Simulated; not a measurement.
Y as a strained film

Computed with DFT PBEsol, scalar-relativistic, plane waves, PAW. Settings: 420 eV cutoff, 14×14×10 k-mesh, Gaussian smearing of 0.10 eV, no spin polarisation.

Reference structure (relaxed):

```yaml
crystal:
  lattice:
    - [2.48847, 2.48847, 0.00000]
    - [-2.48847, 2.48847, 0.00000]
    - [0.00000, 0.00000, 4.97694]
  atoms:
    - { symbol: Y, position: [0.00000, 0.00000, 0.00000] }
    - { symbol: Y, position: [0.50000, 0.50000, 0.50000] }
```

The a-b plane is strained alike in both directions, as on a substrate, while c and the atoms relax within the symmetry that the strain leaves. Stress is positive in compression; energies are free energies at the smearing used, per atom. In a metal the modulus and the response of c depend on the k mesh and the smearing, and in simple metals such as Al they can be off by tens of per cent.

```
strain (%) c (Å)  σ in plane (GPa)  ΔE (meV/atom)
      -3.0  5.1251              2.05          11.33
      -2.0  5.0761              1.31           4.87
      -1.0  5.0265              0.62           1.16
      +0.0  4.9769             -0.02           0.00
      +1.0  4.9233             -0.60           1.17
      +2.0  4.8711             -1.14           4.53
      +3.0  4.8181             -1.64           9.91
```

**Question.** Get the biaxial modulus twice, from the stresses and from the energies of the innermost pair.

**Answer.** From stress: M = −Δσ/Δε = (0.62 − (-0.60)) / 0.020 = 61 GPa. Two in-plane directions each store σε/2, so the energy density is Mε²: M = (mean ΔE)/(V ε²) = 1.17 meV / (30.820 Å³ × 0.010²) × 0.16022 GPa Å³/meV = 61 GPa. The two agree.

**Question.** How well does Mε², with M from the stresses, predict the outermost points?

**Answer.** 10.6 meV predicted against 11.3 computed at -3.0 %; 10.6 meV predicted against 9.9 computed at +3.0 %. Compression costs more than stretching, the usual sign of bonds that stiffen as they shorten.

**Question.** How does c respond, and up to what thickness can a film with 1 % or 2 % misfit stay coherent on a thick substrate?

**Answer.** c answers with ε_c = −1.04 ε. In an isotropic solid that ratio is 2ν/(1 − ν), so ν = r/(2 + r) = 0.34. A film of thickness h stores Mε²h per area, 6.1 mJ/m² per nm at 1 %. The Matthews–Blakeslee balance for pure edge misfit dislocations, h = b/(8πf(1 + ν)) × (ln(h/b) + 1), with b taken as the in-plane vector a = 3.52 Å, solved by iteration, gives 3.4 nm at f = 1 % and 1.1 nm at 2 %. This is an isotropic estimate in which the moduli cancel; the real Burgers vector, glide system, anisotropy and slow kinetics can shift it by a factor of a few, mostly upward.

This fcc form isn't the element's structure at ambient conditions.

Cost: 7 runs of about 3.7 core-minutes in all, on Arm Neoverse V1 (shared hosts).